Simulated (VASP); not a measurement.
## HfZrCN under changes of volume

One of the cells (12.701 Å³/atom); the others are scaled copies at fixed shape and fractional positions:

```
Hf Zr N C
1.0
     1.64845    0.95173    5.39713
    -1.64845    0.95173    5.39713
     0.00000   -1.90347    5.39713
Hf Zr N C
1 1 1 1
Direct
  0.00096 0.00096 0.00096
  0.49870 0.49870 0.49870
  0.25240 0.25240 0.25240
  0.74794 0.74794 0.74794
```

The cell comes from a database or a generator and needn't be the stable form of this composition.

```yaml
Program: VASP 6.6.1
Functional: PBEsol
Potentials_or_basis: VASP PAW PBE potentials, release 64 (Hf_pv, Zr_sv, N, C)
Cutoff: 520 eV
k_mesh: 9 × 9 × 9
Occupations: fermi-dirac, width 0.05 eV
Spin: no spin polarisation
```

| volume (Å³/atom) | energy over the lowest point (meV/atom) | pressure (GPa) | largest force (eV/Å) |
| --- | --- | --- | --- |
| 11.705 | ? | ? | ? |
| 11.954 | 0.00 | 2.1 | 0.185 |
| 12.203 | 0.79 | -3.2 | 0.140 |
| 12.701 | 25.32 | -12.4 | 0.100 |
| 12.950 | 47.54 | -16.3 | 0.081 |
| 13.199 | 75.50 | -19.8 | 0.114 |

**Question.** What does the run at 11.705 Å³/atom give?

**Answer.** Energy over the lowest point 8.03 meV/atom; pressure 8.1 GPa; largest force 0.256 eV/Å.

Worked out: A Birch-Murnaghan fit of order 3 (a polynomial in V^(-2/3)) to the other rows has its minimum at 12.05 Å³/atom with B0 = V·E''(V) = 263 GPa and B' = 4.2 at fixed shape and positions, which overstates the stiffness. It gives 8.03 meV/atom at 11.705 Å³/atom, against the run's 8.03, and -dE/dV = 8.2 GPa, against 8.1.

Energies are extrapolated to zero smearing.

Caveats: the PAW data sets were made with another functional, which shifts forces and pressure a little.

Time and hardware: 6 timed runs behind this (PBEsol equation of state; inputs of 4 atoms) took 93 s to 2.1 min of wall time each (median 1.8 min), on one MPI rank of Intel Xeon 6975P-C (Granite Rapids). Launch command: `mpirun -np 1 vasp_std > vasp.out`. The hosts were shared with other jobs, which can slow a run.
